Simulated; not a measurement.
Method: DFT PBE, scalar-relativistic, plane waves, PAW. Settings: cutoff 420 eV, Γ-centred meshes no coarser than 0.19 Å⁻¹ for metals and 0.3 Å⁻¹ for insulators (2π included), Gaussian smearing.

These are static lattice energies at zero pressure. Only the structures computed here compete, so a lower one can exist. The k mesh leaves about 4 meV/atom of noise in metals. Spin–orbit coupling is left out. No run is spin-polarised.

6 distinct structures were compared, and only named types are asked about.

**Question.** Which is lower for HfSi, the rock salt or the zinc blende structure, and by how much?

**Answer.** The rock salt structure, by 1071 meV/atom. It takes 19.2 Å³/atom against 27.8.

**Question.** Which is lower for HfSi, the rock salt or the caesium chloride structure, and by how much?

**Answer.** The rock salt structure, by 317 meV/atom. It takes 19.2 Å³/atom against 17.8.

**Question.** Which is lower for HfSi, the FeB (Hf on Fe sites) or the caesium chloride structure, and by how much?

**Answer.** The FeB (Hf on Fe sites) structure, by 569 meV/atom. It takes 17.2 Å³/atom against 17.8.

Cost: 10 of the runs behind this (PBE cell relaxation; inputs of 2 to 8 atoms) needed 8.6 s to 6.7 min of wall time each (median 86 s), on 1 to 8 threads of various AMD EPYC, Arm Neoverse and Intel Xeon processors. The hosts were shared, and the program was a development build.
